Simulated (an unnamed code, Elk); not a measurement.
Cs: Fourier components of the all-electron density

```
Cs
1.0
     3.01901   -4.33813    0.00000
     3.01901    4.33813    0.00000
    -2.57494    0.00000    4.41389
Cs
1
Direct
  0.00000 0.00000 0.50000
```

The cell is the one relaxed in the Materials Project (mp-1096915), not relaxed further here; entries there can be hypothetical.

Spin–orbit coupling is left out, though it moves levels of the heavy atoms by tenths of an eV or more.

All numbers below come from DFT, PBE, all-electron APW+lo, Dirac cores, scalar-relativistic bands in Elk 11.2.3 with local patches.

Settings: a Γ-centred 8×8×8 k mesh, Fermi–Dirac smearing of 0.0272 eV, R·Kmax = 8 on the mean sphere radius, lmax = 10, no spin polarisation; Elk's stock basis has no local orbital for empty d or f shells, so empty levels can lie too high; the unnamed code's LAPW agrees with Elk's plain run of this crystal in finding no gap (where the two part, Elk's levels and gaps are left out).

|F| is in electrons for the cell listed above (1 atom), for atoms at rest (no thermal factor, no anomalous dispersion); h k l refer to that cell's reciprocal vectors, one member of each set of equal d and |F|.

```json
{"h k l": "0 1 0", "count": "4", "d (Å)": "4.4700", "sin θ/λ (1/Å)": "0.112", "F modulus (e)": "?"}
{"h k l": "0 0 1", "count": "2", "d (Å)": "4.4139", "sin θ/λ (1/Å)": "0.113", "F modulus (e)": "49.75"}
{"h k l": "1 -1 0", "count": "2", "d (Å)": "4.3381", "sin θ/λ (1/Å)": "0.115", "F modulus (e)": "49.62"}
{"h k l": "0 1 -1", "count": "4", "d (Å)": "4.1667", "sin θ/λ (1/Å)": "0.120", "F modulus (e)": "49.30"}
{"h k l": "1 -1 1", "count": "4", "d (Å)": "3.0940", "sin θ/λ (1/Å)": "0.162", "F modulus (e)": "46.53"}
{"h k l": "1 1 -1", "count": "2", "d (Å)": "3.0038", "sin θ/λ (1/Å)": "0.166", "F modulus (e)": "46.19"}
{"h k l": "1 0 1", "count": "4", "d (Å)": "2.6247", "sin θ/λ (1/Å)": "0.190", "F modulus (e)": "44.56"}
{"h k l": "1 1 0", "count": "2", "d (Å)": "2.6077", "sin θ/λ (1/Å)": "0.192", "F modulus (e)": "44.48"}
{"h k l": "2 -1 0", "count": "4", "d (Å)": "2.5292", "sin θ/λ (1/Å)": "0.198", "F modulus (e)": "?"}
{"h k l": "1 -2 1", "count": "4", "d (Å)": "2.4703", "sin θ/λ (1/Å)": "0.202", "F modulus (e)": "?"}
{"h k l": "0 2 -1", "count": "4", "d (Å)": "2.4696", "sin θ/λ (1/Å)": "0.202", "F modulus (e)": "43.76"}
{"h k l": "0 1 -2", "count": "4", "d (Å)": "2.4412", "sin θ/λ (1/Å)": "0.205", "F modulus (e)": "43.60"}
```

**Question.** Fill in the row 0 1 0.

**Answer.** |F| = 49.84 e.

**Question.** Fill in the row 2 -1 0.

**Answer.** |F| = 44.08 e.

**Question.** Fill in the row 1 -2 1.

**Answer.** |F| = 43.76 e.

**Question.** What is F(000)?

**Answer.** The number of electrons in the cell, 55.

Wall time: unnamed code, 11 s, on one thread (processor not recorded). The unnamed code was a development build.
